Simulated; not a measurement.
Runs of the program on Al2O3. It takes space group R-3 (No. 148, trigonal). Conventional cell: a = 4.798 Å, b = 4.798 Å, c = 13.388 Å, α = 90.00°, β = 90.00°, γ = 120.00°. Al (site symmetry 3) has 6 O at 1.83 to 2.00 Å as nearest neighbours. Al (site symmetry -3) has 6 O at 1.92 Å as nearest neighbours. Around Al (site symmetry -3) lie 6 O at 1.91 Å. Around O (site symmetry 1) lie 4 Al at 1.83 to 2.00 Å. Measurements of this composition are mostly on another form, of space group No. 167.

| task | level | cell | smearing | gap on the mesh (eV) | pressure (GPa) | relaxed volume (Å³/atom) | largest force (eV/Å) |
| --- | --- | --- | --- | --- | --- | --- | --- |
| single point | PBE | as given | gaussian 0.014 eV | 6.07 | 8.0 | - | 0.25 |
| relaxation of cell and atoms | BLYP | relaxed | fermi-dirac 0.05 eV | (a) | 0.0 | 9.37 | - |
| single point | PBE | as given | gaussian 0.012 eV | 6.07 | 8.0 | - | 0.25 |
| single point | PBE | as given | gaussian 0.013 eV | 6.07 | 8.0 | - | 0.25 |
| relaxation of cell and atoms | LDA | relaxed | fermi-dirac 0.05 eV | 6.18 | 0.0 | 8.74 | - |

Alike in all rows: potentials or basis built-in PAW; no spin polarisation; k mesh 7 × 7 × 7; cutoff (eV) 420.

Q: Fill in the values left out.

A: (a) 5.67.

Caveats: odd divisions of the mesh miss points on the zone boundary, where band edges often lie, so the gap on the mesh can be too wide; the plane-wave basis is chosen anew once the cell has moved, so the energies of steps on either side of that aren't comparable (some runs); the PAW data sets come from PBE, with cores solved anew for the run's functional, which leaves a small shift of forces and pressure (some runs).

A k mesh can miss the band edges.

Wall time of the runs with 10 atoms in the input: PBE single point (3 runs), 2.4 to 2.8 s each; LDA cell relaxation, 21 s; BLYP cell relaxation, 30 s. They ran on 4 threads of Arm Neoverse V1 or Arm Neoverse V2. Launch command: `dft run input.yaml --threads 4 --pin off --max-ram 11264MiB --backend cpu --events-out ev --progress --plain --runs-dir out`. The times give a sense of scale, and aren't a controlled comparison. The hosts were shared, so the times are rough. The program was a development build.
